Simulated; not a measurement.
# NbN: one input, then a changed one

The geometry is COD entry 1538667, unchecked; take it as a test cell.

First run: DFT, LDA, all-electron LAPW, scalar-relativistic.

Command: `dft run input.yaml --threads 1 --pin off --max-ram 2048MiB --backend cpu --events-out ev --progress --plain --runs-dir out` The run took 30 s on 1 thread of Arm Neoverse V1, with other jobs on the host, peak memory 0.47 GiB.

```yaml
crystal:
  lattice:
    - [0.0, 2.1945, 2.1945]
    - [2.1945, 0.0, 2.1945]
    - [2.1945, 2.1945, 0.0]
  atoms:
    - { symbol: Nb, position: [0.5, 0.5, 0.5] }
    - { symbol: "N", position: [0.0, 0.0, 0.0] }
kpoints:
  mp_grid: { grid: [13, 13, 13] }
  band_path:
    path:
      - [0.0, 0.0, 0.0]
      - [0.5, 0.0, 0.5]
      - [0.625, 0.25, 0.625]
      - [0.375, 0.375, 0.75]
      - [0.0, 0.0, 0.0]
      - [0.5, 0.5, 0.5]
      - [0.5, 0.25, 0.75]
      - [0.5, 0.0, 0.5]
    npoints: 5
scf:
  occupations: { method: fermi_dirac, width: 0.08 }
hamiltonian:
  xc: lda
  pseudopotentials: { kind: all_electron, lapw: { basis_error: 0.00025 } }
output:
  forces: true
  stress: true
  eigenvalues: true
```

Result: converged; pressure -7.66 GPa; no gap on the k mesh; 9 SCF iterations.

The input is then changed:

```diff
@@ -5,8 +5,8 @@
     - [2.1945, 2.1945, 0.0]
   atoms:
-    - { symbol: Nb, position: [0.5, 0.5, 0.5] }
-    - { symbol: "N", position: [0.0, 0.0, 0.0] }
+    - { symbol: Nb, position: [0.5, 0.5, 0.5], spin: -2.0 }
+    - { symbol: "N", position: [0.0, 0.0, 0.0], spin: 4.0 }
 kpoints:
-  mp_grid: { grid: [13, 13, 13] }
+  mp_grid: { grid: [9, 9, 9] }
   band_path:
     path:
@@ -29,3 +29,7 @@
   stress: true
   eigenvalues: true
+magnetization:
+  spin_polarized: true
+basis:
+  xc_grid: 1
```

Question: What does the second run give?

Answer: It converged; pressure -7.58 GPa; moment 0.00 μB; 12 SCF iterations.
